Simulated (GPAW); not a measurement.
CSO:

```xyz
3
Lattice="2.6007 -3.6279 0.0000 2.6007 3.6279 0.0000 -0.9310 0.0000 4.1416" Properties=species:S:1:pos:R:3 pbc="T T T"
S     0.6916    0.0000    4.1354
O     3.6703    0.0000    1.8075
C     2.7876    0.0000    1.0286
```

The cell comes from a database or a generator and needn't be the stable form of this composition.

Base run:

* Program: GPAW 26.7.0
* Functional: LDA
* Potentials or basis: the program's PAW data sets (release 1.2.1) made for this functional
* Cutoff: 600 eV
* Basis: pw
* k mesh: 5 × 5 × 5
* Occupations: fermi-dirac, width 0.05 eV
* Spin: no spin polarisation

Its results: band gap on the k mesh 4.83 eV, indirect (least direct gap 4.91 eV); pressure -3.3 GPa; largest force 1.204 eV/Å.

Task: The run is repeated on the same cell with these changes: cutoff from 600 eV to 800 eV; k mesh from 5 × 5 × 5 to 4 × 4 × 4. What comes out?

Result: Band gap on the k mesh 4.84 eV, indirect (least direct gap 4.93 eV); pressure -2.1 GPa; largest force 1.219 eV/Å.

Caveats: the cutoff is short for stress and forces, so pressures can be off by a GPa or more (some runs); an odd mesh through Γ misses points on the zone boundary, where band edges often lie (some runs); forces of over 1 eV/Å show positions far from the minimum, so gaps and moduli don't describe the material at rest (some runs).

Wall time of the runs with 3 atoms in the input: LDA single point, 32 s on one thread of Arm Neoverse V1; LDA band structure, 80 s on one thread of Arm Neoverse V2. Each time covers all that its run computed. The hosts were shared with other jobs.
